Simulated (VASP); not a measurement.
# SnS2 (P-3m1) in VASP: further runs

Aim: see how the results for SnS2 move with the level of theory and the settings. Levels: LDA, r2SCAN. Tasks: single point.

Program: VASP 6.6.1. These are calculated values, not measurements. Logs are shortened: lines on timing, memory, paths and dates and some standing lists are left out, and cuts for length are marked.

## 1. The cell of the first run

It takes space group P-3m1 (No. 164, trigonal). Conventional cell: a = 3.646 Å, b = 3.646 Å, c = 5.893 Å, α = 90.00°, β = 90.00°, γ = 120.00°. Sn (site symmetry -3m) has 6 S at 2.57 Å within 3.4 Å. S (site symmetry 3m) has 3 Sn at 2.57 Å within 3.4 Å.

## 2. Single point, LDA

INCAR reads:

```
SYSTEM = SnS2
  ALGO = Normal
  EDIFF = 1E-6
  ENCUT = 500
  GGA_COMPAT = .False.
  ISIF = 2
  ISMEAR = 0
  LASPH = .True.
  LCHARG = .True.
  LELF = .True.
  LREAL = .False.
  LUSENCCL = .False.
  LVHAR = .True.
  LWAVE = .False.
  NBANDS = 20
  NELM = 120
  PREC = Accurate
  SIGMA = 0.01
```

KPOINTS reads:

```
k-points
0
Gamma
  6 6 4
  0 0 0
```

POSCAR reads:

```
SnS2
1.0
    3.6455998776      0.0000000000      0.0000000000
   -1.8227999388      3.1571821060      0.0000000000
    0.0000000000      0.0000000000      5.8934000000
Sn S
1 2
Direct
    0.0000000000      0.0000000000      0.0000000000
    0.3333333333      0.6666666667      0.2501292824
    0.6666666667      0.3333333333      0.7498707176
```

Potentials or basis: VASP PAW LDA potentials, release 64 (Sn_d, S).

Command:

```bash
$ cat potpaw_LDA.64/Sn_d/POTCAR potpaw_LDA.64/S/POTCAR > POTCAR
$ mpirun -np 1 vasp_std > vasp.out
```

OUTCAR:

```text
SYSTEM = SnS2
   EDIFF = 1E-6
   ENCUT = 500
   ISIF = 2
   ISMEAR = 0
   LASPH = .True.
   LREAL = .False.
   NELM = 120
   PREC = Accurate

 ion  position               nearest neighbor table
   1  0.000  0.000  0.000-   2 2.57   3 2.57   2 2.57   3 2.57   3 2.57   2 2.57
   2  0.333  0.667  0.250-   1 2.57   1 2.57   1 2.57
   3  0.667  0.333  0.750-   1 2.57   1 2.57   1 2.57

  LATTYP: Found a hexagonal cell.
 ALAT       =     3.6455998776
 C/A-ratio  =     1.6165789439

  Lattice vectors:

 A1 = (   3.6455998776,   0.0000000000,   0.0000000000)
 A2 = (  -1.8227999388,   3.1571821060,   0.0000000000)
 A3 = (   0.0000000000,   0.0000000000,   5.8934000000)

Analysis of symmetry for initial positions (statically):
=====================================================================
 Subroutine PRICEL returns:
 Original cell was already a primitive cell.

 Routine SETGRP: Setting up the symmetry group for a
 hexagonal supercell.

 Subroutine GETGRP returns: Found 12 space group operations
 (whereof 12 operations were pure point group operations)
 out of a pool of 24 trial point group operations.

The static configuration has the point symmetry D_3d.

Analysis of symmetry for dynamics (positions and initial velocities):
=====================================================================
 Subroutine PRICEL returns:
 Original cell was already a primitive cell.

 Routine SETGRP: Setting up the symmetry group for a
 hexagonal supercell.

 Subroutine GETGRP returns: Found 12 space group operations
 (whereof 12 operations were pure point group operations)
 out of a pool of 24 trial point group operations.

The dynamic configuration has the point symmetry D_3d.

 Subroutine INISYM returns: Found 12 space group operations
 (whereof 12 operations are pure point group operations),
 and found     1 'primitive' translations

----------------------------------------------------------------------------------------

                                     Primitive cell

  volume of cell :      67.8320

  direct lattice vectors                    reciprocal lattice vectors
     3.645599878  0.000000000  0.000000000     0.274303279  0.158369072 -0.000000000
    -1.822799939  3.157182106  0.000000000     0.000000000  0.316738144  0.000000000
     0.000000000  0.000000000  5.893400000     0.000000000 -0.000000000  0.169681338

  length of vectors
     3.645599878  3.645599878  5.893400000     0.316738144  0.316738144  0.169681338

  position of ions in fractional coordinates (direct lattice)
[... 80 lines left out ...]
   EDIFF  = 0.1E-05   stopping-criterion for ELM
   LREAL  =      F    real-space projection
   EDIFFG = 0.1E-04   stopping-criterion for IOM
   NSW    =      0    number of steps for IOM
   IBRION =     -1    ionic relax: 0-MD 1-quasi-New 2-CG
   NFREE  =      0    steps in history (QN), initial steepest desc. (CG)
   ISIF   =      2    stress and relaxation
   ISYM   =      2    0-nonsym 1-usesym 2-fastsym
   POTIM  = 0.5000    time-step for ionic-motion
   TEBEG  =    0.0;   TEEND  =   0.0 temperature during run
   PSTRESS=    0.0 pullay stress
   NELECT =      26.0000    total number of electrons
   NUPDOWN=      -1.0000    fix difference up-down
   EMIN   =  10.00;   EMAX   =-10.00  energy-range for DOS
   EFERMI =   0.00;   METHOD = LEGACY
   ISMEAR =     0;   SIGMA  =   0.01  broadening in eV -4-tet -1-fermi 0-gaus
   EFERMI_NEDOS =   21; number of points for ismear=-14 and -15
   IALGO  =     38    algorithm
   IMIX   =      4    mixing-type and parameters
     AMIX     =   0.40;   BMIX     =  1.00
     AMIX_MAG =   1.60;   BMIX_MAG =  1.00
  volume/ion in A,a.u.               =      22.61       152.58
  Fermi-wavevector in a.u.,A,eV,Ry     =   1.189199  2.247260 19.241272  1.414194
  Thomas-Fermi vector in A             =   2.325311
   LORBIT       =      0    0 simple, 1 ext, 2 COOP (PROOUT), +10 PAW based schemes
   GGA     = CA    functional components
   LHFCALC =     F    Hartree Fock is set to
   AEXX    =    0.0000 exact exchange contribution
   IVDW    =     0    specifies the selected vdW correction
   LEPSILON=     F    determine dielectric tensor
   LRPA    =     F    only Hartree local field effects (RPA)
 non-spin polarized calculation
 Gauss-broadening in eV      SIGMA  =   0.01
  energy-cutoff  :      500.00
  volume of cell :       67.83
 maximum number of plane-waves:      1762
 NGX is ok and might be reduce to    28
   NGX = 13   NGY = 13   NGZ = 21

 number of electron      26.0000009 magnetization

 Free energy of the ion-electron system (eV)
  ---------------------------------------------------
  ext. energy  EPLUGINS =         0.00000000
  ---------------------------------------------------
  free energy    TOTEN  =       -15.05680979 eV

  energy without entropy =      -15.05680979  energy(sigma->0) =      -15.05680979

 E-fermi :   4.5895     XC(G=0):  -9.9913

 val. band max:        4.5426109265   @ k =   0.0000   0.0000   0.0000
 cond. band min:       5.8517082195   @ k =   0.5000   0.0000   0.2500
 fundamental gap:      1.3090972930
 Fermi energy:         4.5895024115

 k-point     1 :       0.0000    0.0000    0.0000
  band No.  band energies     occupation
      1     -16.3338      2.00000
      2     -16.3338      2.00000
      3     -16.2857      2.00000
      4     -16.2584      2.00000
      5     -16.2584      2.00000
      6      -9.2608      2.00000
[... 541 lines left out ...]
     19      14.0630      0.00000
     20      14.0674      0.00000

------------------------ aborting loop because EDIFF is reached ----------------------------------------

  FORCE on cell =-STRESS in cart. coord.  units (eV):
  Direction    XX          YY          ZZ          XY          YZ          ZX
  --------------------------------------------------------------------------------------
  -------------------------------------------------------------------------------------
  Total       -0.5292393     -0.5292393     -0.6603338     -0.0000000     -0.0000000      0.0000000
  in kB      -12.5005203    -12.5005203    -15.5969451     -0.0000000     -0.0000000      0.0000000
  external PRESSURE =     -13.5326619 kB  Pullay stress =       0.0000000 kB

 VOLUME and BASIS-vectors are now :
 -----------------------------------------------------------------------------
  energy-cutoff  :      500.00
  volume of cell :       67.83
      direct lattice vectors                 reciprocal lattice vectors
     3.645599878  0.000000000  0.000000000     0.274303279  0.158369072 -0.000000000
    -1.822799939  3.157182106  0.000000000     0.000000000  0.316738144  0.000000000
     0.000000000  0.000000000  5.893400000     0.000000000 -0.000000000  0.169681338

 POSITION                                       TOTAL-FORCE (eV/Angst)
 -----------------------------------------------------------------------------------
      0.00000      0.00000      0.00000        -0.000000      0.000000      0.000000
     -0.00000      2.10479      1.47411        -0.000000      0.000000     -0.104223
      1.82280      1.05239      4.41929         0.000000      0.000000      0.104223
 -----------------------------------------------------------------------------------
    total drift:                               -0.000000      0.000000      0.000000

  FREE ENERGIE OF THE ION-ELECTRON SYSTEM (eV)
  ---------------------------------------------------
  free  energy   TOTEN  =       -15.0568097893 eV

  energy  without entropy=      -15.0568097893  energy(sigma->0) =      -15.05680979
```

OSZICAR:

```text
N       E                     dE             d eps       ncg     rms          rms(c)
DAV:   1     0.212349962230E+03    0.21235E+03   -0.12210E+04   972   0.150E+03
DAV:   2     0.100401981085E+02   -0.20231E+03   -0.19473E+03  1016   0.404E+02
DAV:   3    -0.145875346221E+02   -0.24628E+02   -0.24114E+02  1132   0.119E+02
DAV:   4    -0.155529923974E+02   -0.96546E+00   -0.96317E+00  1196   0.248E+01
DAV:   5    -0.155791616257E+02   -0.26169E-01   -0.26167E-01  1380   0.411E+00    0.859E+00
DAV:   6    -0.151056745947E+02    0.47349E+00   -0.90466E-01  1448   0.103E+01    0.604E+00
DAV:   7    -0.150620598913E+02    0.43615E-01   -0.24779E-01  1220   0.306E+00    0.179E+00
DAV:   8    -0.150572280755E+02    0.48318E-02   -0.24869E-02  1308   0.147E+00    0.584E-01
DAV:   9    -0.150568131955E+02    0.41488E-03   -0.20344E-03  1144   0.336E-01    0.151E-01
DAV:  10    -0.150568086904E+02    0.45051E-05   -0.31170E-04  1192   0.113E-01    0.655E-02
DAV:  11    -0.150568101714E+02   -0.14810E-05   -0.23556E-05  1112   0.313E-02    0.153E-02
DAV:  12    -0.150568097893E+02    0.38207E-06   -0.16793E-06   740   0.905E-03
   1 F= -.15056810E+02 E0= -.15056810E+02  d E =-.110598E-13
```

stdout:

```text
Offloading initialized ...    1 GPUs detected
 POSCAR found type information on POSCAR SnS
 POSCAR found :  2 types and       3 ions
 scaLAPACK will be used selectively (only on CPU)
 LDA part: xc-table for (Slater(with rela. corr.)+CA(PZ))
 , standard interpolation
 POSCAR, INCAR and KPOINTS ok, starting setup
 FFT: planning ... GRIDC
 FFT: planning ... GRID_SOFT
 FFT: planning ... GRID
 WAVECAR not read
 entering main loop
```

Wall time 45 s (1 × NVIDIA H100 80GB with 1 thread of AMD EPYC 7R13 (Zen 3), shared host); peak memory 1.3 GiB.

Results:

| Quantity | Value |
| --- | --- |
| Free energy | -15.0568 eV |
| Pressure | -1.4 GPa |
| Largest force | 0.104 eV/Å |
| Band gap on the k mesh | 1.31 eV (least direct gap 1.75 eV) |

Forces in eV/Å, atoms in the order of the input:
```
Sn   0.000  0.000  0.000
S    0.000  0.000 -0.104
S    0.000  0.000  0.104
```

Stress tensor (GPa, compression positive):
```
-1.25  0.00  0.00
 0.00 -1.25  0.00
 0.00  0.00 -1.56
```

Caveat: spin-orbit coupling is left out, which moves the levels of the heavy elements. A k mesh can miss the band edges.

## 3. Single point, r2SCAN

POSCAR is that of step 2.

INCAR.step1 reads:

```
PREC = Accurate
ENCUT = 550
ISMEAR = 0
SIGMA = 0.01
LREAL = False
LASPH = True
NELM = 120
NBANDS = 20
GGA = PE
ALGO = Normal
EDIFF = 1E-5
LWAVE = True
LCHARG = False
GGA_COMPAT = False
LUSENCCL = False
```

INCAR.step2 reads:

```
PREC = Accurate
ENCUT = 550
EDIFF = 1E-6
ISMEAR = 0
SIGMA = 0.01
LREAL = False
LASPH = True
NELM = 120
ALGO = Normal
ISIF = 2
LWAVE = False
LCHARG = True
METAGGA = R2SCAN
LMIXTAU = True
LELF = True
LVHAR = True
NBANDS = 20
ISTART = 1
GGA_COMPAT = False
LUSENCCL = False
```

KPOINTS reads:

```
regular mesh
0
Gamma
  6 6 4
```

Potentials or basis: VASP PAW PBE potentials, release 64 (Sn_d, S).

Command:

```bash
$ cat potpaw_PBE.64/Sn_d/POTCAR potpaw_PBE.64/S/POTCAR > POTCAR
$ cp INCAR.step1 INCAR
$ mpirun -np 1 vasp_std > vasp.out
$ cp INCAR.step2 INCAR
$ mpirun -np 1 vasp_std > vasp.out
```

Run time: 85 s. Hardware: 1 × NVIDIA H100 80GB with 1 thread of AMD EPYC 7R13 (Zen 3), shared host; peak memory 1.3 GiB.

It converged, with:

| Item | Value |
| --- | --- |
| Free energy | -42.2039 eV |
| Pressure | 1.3 GPa |
| Largest force | 0.126 eV/Å |
| Band gap on the k mesh | 1.79 eV (least direct gap 2.26 eV) |

Forces on the atoms (eV/Å):
```
Sn   0.000  0.000  0.000
S    0.000  0.000 -0.126
S    0.000  0.000  0.126
```

Stress tensor (GPa, compression positive):
```
1.58 0.00 0.00
0.00 1.58 0.00
0.00 0.00 0.75
```

Levels at points of the mesh, in eV from the valence-band top:
| k point | band 11 | band 12 | band 13 | band 14 | band 15 | band 16 |
| --- | --- | --- | --- | --- | --- | --- |
| (0.00, 0.00, 0.00) | -0.36 | -0.36 | 0.00 | 2.45 | 4.21 | 5.92 |
| (0.50, 0.00, 0.00) | -2.60 | -1.03 | -0.29 | 2.03 | 5.01 | 6.40 |
| (0.00, 0.00, 0.50) | -0.73 | -0.22 | -0.22 | 3.57 | 4.30 | 5.65 |
| (0.50, 0.00, 0.50) | -1.83 | -0.73 | -0.65 | 1.82 | 5.19 | 6.03 |

Caveat: the PAW data sets were made with another functional, which shifts forces and pressure a little; spin-orbit coupling is left out, which moves the levels of the heavy elements. A k mesh can miss the band edges.
